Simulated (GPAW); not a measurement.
The system is TiSi.

```
Ti Si
1.0
     3.79895    0.00000    0.00000
     0.00000    1.80670    2.13948
     0.00000   -1.80670    2.13948
Ti Si
1 1
Cartesian
  0.0000 0.0000 0.1919
  1.8995 0.0000 2.3819
```

The cell comes from a database or a generator and needn't be the stable form of this composition.

Base run:

```yaml
Program: GPAW 26.7.0
Functional: PBEsol
Potentials_or_basis: PAW data sets generated in the run's folder for this functional
Cutoff: 600 eV
Basis: pw
k_mesh: 7 × 10 × 10
Occupations: fermi-dirac, width 0.05 eV
Spin: no spin polarisation
```

Its results: pressure -4.3 GPa; largest force 0.043 eV/Å.

Q: The run is repeated on the same cell with these changes: hubbard terms from none to Ti d U = 5 eV. What comes out?

A: Pressure 3.0 GPa; largest force 0.058 eV/Å.

Caveats: U without spin polarisation on a metal has little footing (some runs); the U is typed as a test and isn't derived for this compound (some runs).

Not every run made on this cell is shown here.

Wall time of the runs with 2 atoms in the input: PBEsol+U single point, 47 s; PBEsol band structure, 54 s. They ran on one thread of Arm Neoverse V1. Each time covers all that its run computed. The hosts were shared, so the times are rough.
